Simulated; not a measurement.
A run of the program is set up as follows.

Contents of input.yaml:

```yaml
crystal:
  lattice:
    - [0.0, 2.11656, 2.11656]
    - [2.11656, 0.0, 2.11656]
    - [2.11656, 2.11656, 0.0]
  atoms:
    - { symbol: Cu, position: [0.02949772, 0.02810087, 0.90802599] }
    - { symbol: O, position: [0.47050228, 0.47189913, 0.59197401] }
hamiltonian:
  xc: lda
  pseudopotentials: { kind: paw }
  hubbard: { sites: [{ species: Cu, l: d, u_eff: 5.3 }] }
kpoints:
  mp_grid: { grid: [11, 11, 11] }
scf:
  occupations: { method: fermi_dirac, width: 0.05 }
output:
  forces: true
  stress: true
  eigenvalues: true
relax:
  f_tol: 0.01
  max_steps: 40
  cell: { stress_tol: 0.05 }
```

Potentials or basis: built-in PAW.

The run is started by

```console
$ dft run input.yaml --threads 2 --pin off --max-ram 5632MiB --backend cpu --events-out ev --progress --plain --runs-dir out
```

**Question.** What does it give for the space group after relaxing (to 0.05 Å)?

**Answer.** Fm-3m (No. 225).

**Question.** What does it give for the relaxed cell?

**Answer.** a = 2.928 Å, b = 2.928 Å, c = 2.928 Å, α = 60.00°, β = 60.00°, γ = 60.00°.

**Question.** Predict the relaxed volume.

**Answer.** 8.88 Å³/atom.

Step by step:
```tsv
step	energy change (eV)	largest force (eV/Å)	volume (Å³)
1	0.0000	0.9467	18.96
2	-0.0432	1.1023	18.82
3	-0.0955	1.2824	18.63
4	-0.4188	0.3853	17.69
5	-0.4542	0.0068	17.92
6	-0.4564	0.0146	17.81
7	-0.4567	0.0002	17.79
8	-0.4507	0.0002	17.79
9	-0.4510	0.0000	17.75
10	-0.4506	0.0000	17.75
```

Caveat: the electronic state changed during the relaxation; the plane-wave basis is chosen anew once the cell has moved, so the energies of steps on either side of that aren't comparable; the pressure holds a Pulay correction of +1.1 GPa for the finite cutoff; an odd number of electrons without spin polarisation forces a metal; a magnetic or distorted state may lie lower; the run has no spin polarisation; U without spin polarisation on a metal has little footing; the PAW data sets come from PBE, with cores solved anew for the run's functional, which leaves a small shift of forces and pressure.

The LDA+U cell relaxation behind this (2 atoms in its input) needed 3 min of wall time on 2 threads of Arm Neoverse V1, with a peak memory of 0.63 GiB. The host was shared with other jobs. The program was a development build.
